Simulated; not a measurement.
## Ta2O5: relaxation of cell and atoms with BLYP+D4

Crystal: Ta2O5.

```
Ta O
1.0
     3.84141    0.00000    0.00000
     0.00000    3.86272    0.00000
    -1.81894    0.00000    6.52896
Ta O
2 5
Direct
  0.35047 0.00000 0.20869
  0.64953 0.00000 0.79131
  0.50000 0.00000 0.50000
  0.81024 0.00000 0.12938
  0.18976 0.00000 0.87062
  0.33788 0.50000 0.20167
  0.66212 0.50000 0.79833
```

The cell comes from a database or a generator and needn't be the stable form of this composition.

* Program: an electronic-structure code
* Task: relaxation of cell and atoms
* Functional: BLYP
* Dispersion: D4
* Potentials or basis: built-in PAW
* Cutoff: 420 eV (not typed: the program's choice for these potentials)
* k mesh: 7 × 7 × 4
* Occupations: fermi-dirac, width 0.05 eV
* Spin: no spin polarisation

```json
{"Relaxed volume": "14.15 Å³/atom", "Relaxed cell": "a = 3.862 Å, b = 3.889 Å, c = 6.866 Å, α = 90.00°, β = 106.22°, γ = 90.00°", "Space group after relaxing (to 0.05 Å)": "Cmmm (No. 65)", "Energy gained by relaxing": "4.9 meV/atom", "Ionic steps": "8", "Pressure after relaxing": "0.0 GPa", "Band gap on the k mesh": "2.30 eV, indirect (least direct gap 2.87 eV)"}
```

Step by step:
```tsv
step	energy change (eV)	largest force (eV/Å)	volume (Å³)
1	0.0000	0.1139	96.88
2	-0.0206	0.0370	99.24
3	-0.0228	0.0313	98.96
4	-0.0235	0.0179	98.89
5	-0.0235	0.0009	98.94
6	-0.0345	0.0012	98.94
7	-0.0342	0.0009	99.02
8	-0.0345	0.0009	99.02
```

Final structure:
```cif
data_structure
_symmetry_space_group_name_H-M 'P 1'
_symmetry_Int_Tables_number 1
_cell_length_a 3.8622
_cell_length_b 3.8887
_cell_length_c 6.8664
_cell_angle_alpha 90.000
_cell_angle_beta 106.216
_cell_angle_gamma 90.000
_cell_volume 99.02
loop_
_atom_site_label
_atom_site_type_symbol
_atom_site_fract_x
_atom_site_fract_y
_atom_site_fract_z
_atom_site_occupancy
Ta1 Ta 0.35446 0.00000 0.20978 1
Ta2 Ta 0.64554 0.00000 0.79022 1
O1 O 0.50000 0.00000 0.50000 1
O2 O 0.81469 0.00000 0.13044 1
O3 O 0.18531 0.00000 0.86956 1
O4 O 0.34991 0.50000 0.20276 1
O5 O 0.65009 0.50000 0.79724 1
```

Levels at points of the mesh, in eV from the valence-band top:
| k point | band 26 | band 27 | band 28 | band 29 | band 30 | band 31 |
| --- | --- | --- | --- | --- | --- | --- |
| (0.00, 0.00, 0.00) | -0.74 | -0.58 | -0.53 | 2.34 | 2.68 | 2.83 |
| (0.00, 0.00, -0.50) | -0.77 | -0.74 | -0.69 | 2.30 | 2.73 | 2.80 |

Run time: 32 s on 4 threads of Arm Neoverse V1, with other jobs on the host, peak memory 0.51 GiB.

Caveat: odd divisions of the mesh miss points on the zone boundary, where band edges often lie, so the gap on the mesh can be too wide; the plane-wave basis is chosen anew once the cell has moved, so the energies of steps on either side of that aren't comparable; the pressure holds a Pulay correction of +0.7 GPa for the finite cutoff; spin-orbit coupling is left out, which moves the levels of the heavy elements; the PAW data sets come from PBE, with cores solved anew for the run's functional, which leaves a small shift of forces and pressure. As with any semilocal functional, this BLYP gap is likely too small.
